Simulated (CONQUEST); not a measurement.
The system is SnS.

```xyz
8
Lattice="3.9870 0.0000 0.0000 0.0000 4.3340 0.0000 0.0000 0.0000 11.2000" Properties=species:S:1:pos:R:3 pbc="T T T"
Sn    2.9920    3.7861    9.8261
Sn    1.0199    1.6405    6.9326
Sn    2.9746    2.7168    4.2721
Sn    1.0058    0.4986    1.3431
S     2.9579    2.2830    1.7082
S     0.9769    0.0696    3.8696
S     2.9502    4.1932    7.2546
S     1.0391    2.0838    9.5897
```

The cell isn't the ideal one: atoms moved at random, drawn with an rms of 0.05 Å.

Base run:

- Program: CONQUEST 1.3
- Functional: PBE
- Potentials or basis: PseudoDojo NC PBE, DZP, multi-site functions of range 10 bohr, grid cutoff 120 Ha
- k mesh: 7 × 6 × 3
- Occupations: fermi-dirac, width 0.05 eV
- Spin: no spin polarisation

Its results: band gap on the k mesh 0.95 eV, indirect (least direct gap 1.04 eV); pressure 4.2 GPa; largest force 0.843 eV/Å.

Task: The run is repeated on the same cell with these changes: potentials or basis from PseudoDojo NC PBE, DZP, multi-site functions of range 10 bohr, grid cutoff 120 Ha to PseudoDojo NC PBE, SZ, grid cutoff 120 Ha. What comes out?

Result: Band gap on the k mesh 1.02 eV, indirect (least direct gap 1.26 eV); pressure 11.1 GPa; largest force 1.841 eV/Å.

Caveats: spin-orbit coupling is left out, which moves the levels of the heavy elements; an odd mesh through Γ misses points on the zone boundary, where band edges often lie; the basis of atomic orbitals isn't converged, which shifts pressures, moduli and gaps; multi-site functions contract the basis, which raises the energy a little and makes forces and stress less exact (some runs); the atomic basis is small (some runs).

Run times: of two timed runs behind this (PBE single point), the shorter needed 20 s of wall time and the longer 1.9 min, on one thread of Intel Xeon 6975P-C (Granite Rapids). Launch command: `Conquest`. The hosts were shared with other jobs, which can slow a run.
